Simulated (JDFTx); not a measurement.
LiBr under changes of volume

One of the cells (20.812 Å³/atom); the others are scaled copies at fixed shape and fractional positions:

```xyz
2
Lattice="0.0000 2.7506 2.7506 2.7506 0.0000 2.7506 2.7506 2.7506 0.0000" Properties=species:S:1:pos:R:3 pbc="T T T"
Br    2.7506    2.7506    2.7506
Li    0.0000    0.0000    0.0000
```

| Item | Value |
| --- | --- |
| Program | JDFTx 1.7.0 (patched build) |
| Functional | PBEsol |
| Potentials or basis | PseudoDojo-SR-PBEsol-0.4.1-standard with smoothed tails |
| Cutoff | 1007 eV |
| Density cutoff | 8055 eV |
| k mesh | 8 × 8 × 8 |
| Occupations | fermi-dirac, width 0.05 eV |
| Spin | no spin polarisation |

| volume (Å³/atom) | energy over the lowest point (meV/atom) | pressure (GPa) | gap on the mesh (eV) |
| --- | --- | --- | --- |
| 19.563 | 0.08 | 0.3 | 5.04 |
| 19.979 | 0.00 | -0.3 | 4.94 |
| 20.395 | ? | ? | ? |
| 20.812 | 4.17 | -1.3 | 4.77 |
| 21.228 | 8.11 | -1.7 | 4.68 |
| 21.644 | 13.12 | -2.1 | 4.60 |
| 22.060 | 19.08 | -2.5 | 4.53 |

Problem. What does the run at 20.395 Å³/atom give?

Solution. Energy over the lowest point 1.41 meV/atom; pressure -0.8 GPa; gap on the mesh 4.85 eV.

Worked out: A Birch-Murnaghan fit of order 3 (a polynomial in V^(-2/3)) to the other rows has its minimum at 19.79 Å³/atom with B0 = V·E''(V) = 29 GPa and B' = 4.4. It gives 1.41 meV/atom at 20.395 Å³/atom, against the run's 1.41, and -dE/dV = -0.8 GPa, against -0.8. A straight line through the other rows of the gap, of slope -4.26 eV per unit of ln V (its deformation potential), gives 4.86 eV, against the run's 4.85.

Energies are extrapolated to zero smearing.

Spin-orbit coupling on Br is left out.

Timing: 7 timed runs behind this (PBEsol equation of state; inputs of 2 atoms) needed 26 to 47 s of wall time each (median 45 s), on one thread of Arm Neoverse V2. Launch command: `jdftx -c 1 -i LiBr.in -o LiBr.out`. The hosts were shared with other jobs.
